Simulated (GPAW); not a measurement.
SnSe2:

```
CELL_PARAMETERS angstrom
3.81100 0.00000 0.00000
-1.90550 3.30042 0.00000
0.00000 0.00000 6.13600
ATOMIC_POSITIONS crystal
Sn 0.00000 0.00000 0.00000
Se 0.66667 0.33333 0.75100
Se 0.33333 0.66667 0.24900
```

```yaml
Program: GPAW 26.7.0
Task: relaxation of cell and atoms
Functional: OLYP
Dispersion: D3
Potentials_or_basis: PAW data sets generated in the run's folder for this functional
Cutoff: 600 eV
Basis: pw
k_mesh: 6 × 6 × 3
Occupations: fermi-dirac, width 0.05 eV
Spin: no spin polarisation
```

At the start: pressure 2.2 GPa; volume 25.73 Å³/atom.

Q: Where does the relaxation end?

A: Over 21 steps the energy falls by 9.0 meV/atom and the volume is 26.15 Å³/atom (+1.7 %); space group P-3m1 (No. 164, to 0.05 Å).

The path:
```
step  energy change (eV)  largest force (eV/Å)  pressure (GPa)  volume (Å³)
   1              0.0000                0.5415            2.20        77.18
   2             -0.0091                0.4399            1.75        77.45
   3             -0.0207                0.2596            0.95        77.94
   4             -0.0268                0.0395            0.00        78.56
   5             -0.0236                0.1740           -0.86        79.11
   6             -0.0239                0.1662           -0.82        79.09
   7             -0.0244                0.1510           -0.75        79.03
   8             -0.0251                0.1289           -0.65        78.95
   9             -0.0258                0.1009           -0.52        78.85
  10             -0.0265                0.0682           -0.37        78.73
  11             -0.0269                0.0319           -0.20        78.60
  12             -0.0270                0.0058           -0.02        78.47
  13             -0.0270                0.0057           -0.02        78.47
  14             -0.0270                0.0057           -0.02        78.47
  15             -0.0270                0.0055           -0.02        78.47
  16             -0.0270                0.0054           -0.02        78.47
  17             -0.0270                0.0051           -0.02        78.46
  18             -0.0270                0.0049           -0.02        78.46
  19             -0.0271                0.0046           -0.02        78.46
  20             -0.0271                0.0042           -0.02        78.46
  21             -0.0271                0.0037           -0.02        78.46
```

Final structure:
```
Sn Se
1.0
     3.82330    0.00000    0.00000
    -1.91165    3.31108    0.00000
     0.00000    0.00000    6.19772
Sn Se
1 2
Cartesian
  0.0000 0.0000 0.0000
  1.9117 1.1037 4.6235
  0.0000 2.2074 1.5742
```

Caveat: the real-space grid changes only in steps as the cell moves.

Cost: the OLYP+D3 cell relaxation behind this (3 atoms in its input) took 4.3 min on one thread of Arm Neoverse V1. The host was shared with other jobs, which can slow a run.
